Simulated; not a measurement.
The system is LaSb.

```xyz
2
Lattice="0.0000 3.2450 3.2450 3.2450 0.0000 3.2450 3.2450 3.2450 0.0000" Properties=species:S:1:pos:R:3 pbc="T T T"
La    0.0000    0.0000    0.0000
Sb    3.2450    3.2450    3.2450
```

```yaml
Program: an electronic-structure code
Task: relaxation of cell and atoms
Functional: PBE
Potentials_or_basis: all-electron LAPW, relativistic spinors
Basis_error_allowed: 0.001 eV/atom
k_mesh: 5 × 5 × 5
Occupations: fermi-dirac, width 0.05 eV
Spin: spin-orbit coupling, no magnetisation
```

At the start: volume 34.17 Å³/atom.

Task: How do energy, volume and symmetry change on relaxing?

Result: Over 4 steps the energy falls by 3.8 meV/atom and the volume is 35.10 Å³/atom (+2.7 %); space group Fm-3m (No. 225, to 0.05 Å).

Step by step:
| step | energy change (eV) | largest force (eV/Å) | volume (Å³) |
| --- | --- | --- | --- |
| 1 | 0.0000 | 0.0000 | 68.34 |
| 2 | -0.0051 | 0.0000 | 71.24 |
| 3 | -0.0077 | 0.0000 | 70.19 |
| 4 | -0.0077 | 0.0000 | 70.19 |

Final structure:
```cif
data_structure
_symmetry_space_group_name_H-M 'P 1'
_symmetry_Int_Tables_number 1
_cell_length_a 4.6303
_cell_length_b 4.6303
_cell_length_c 4.6303
_cell_angle_alpha 60.000
_cell_angle_beta 60.000
_cell_angle_gamma 60.000
_cell_volume 70.19
loop_
_atom_site_label
_atom_site_type_symbol
_atom_site_fract_x
_atom_site_fract_y
_atom_site_fract_z
_atom_site_occupancy
La1 La 0.00000 0.00000 0.00000 1
Sb1 Sb 0.50000 0.50000 0.50000 1
```

Caveat: the k mesh is thin for a metal, which can move the energy by tens of meV per atom.

Time and hardware: the PBE cell relaxation with spin-orbit coupling behind this (2 atoms in its input) took 44 s of wall time on 2 threads of Arm Neoverse V1, with a peak memory of 0.44 GiB. Command: `dft run input.yaml --threads 2 --pin off --max-ram 6144MiB --backend cpu --events-out ev --progress --plain --runs-dir out`. The host was shared, so the time is rough. The program was a development build.
